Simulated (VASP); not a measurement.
Runs of VASP 6.6.1 on SnSeS. The structure is trigonal, space group P3m1 (No. 156). Conventional cell: a = 3.788 Å, b = 3.788 Å, c = 6.910 Å, α = 90.00°, β = 90.00°, γ = 120.00°. Around Sn (site symmetry 3m) lie 3 S at 2.63 Å and 3 Se at 2.72 Å. Se (site symmetry 3m) has 3 Sn at 2.72 Å as nearest neighbours. S (site symmetry 3m) is surrounded by 3 Sn at 2.63 Å. The cell comes from a database or a generator and needn't be the stable form of this composition.

```tsv
task	cell	cutoff (eV)	gap on the mesh (eV)	pressure (GPa)	largest force (eV/Å)
single point	biaxial strain in the a-b plane, c and atoms relaxed: -3.0 %	520	0.89	3.8	0.35
single point	as given	520	(a)	0.0	0.01
single point	biaxial strain in the a-b plane, c and atoms relaxed: -2.0 %	520	0.84	(b)	0.02
relaxation of cell and atoms	relaxed	600	0.97	0.0	-
```

Alike in all rows: level PBE; potentials or basis VASP PAW PBE potentials, release 64 (Sn_d, Se, S); no spin polarisation; k mesh 9 × 9 × 4; smearing gaussian 0.02 eV.

Question: Fill in the values left out.

Answer: (a) 0.98; (b) 1.6.

Caveats: spin-orbit coupling is left out, which moves the levels of the heavy elements; an odd mesh through Γ misses points on the zone boundary, where band edges often lie; this functional lacks dispersion, which binds the layers, so the pressure and a relaxed spacing across them are unreliable.

A k mesh can miss the band edges, and the runs leave out spin-orbit coupling on Se, Sn.

Wall time of the runs with 3 atoms in the input: PBE single point (3 runs), 38 to 50 s each; PBE cell relaxation, 63 s. They ran on one MPI rank of AMD EPYC 9R45 (Zen 5). Launch command: `mpirun -np 1 vasp_std > vasp.out`. The times give a sense of scale, and aren't a controlled comparison. The hosts were shared, so the times are rough.
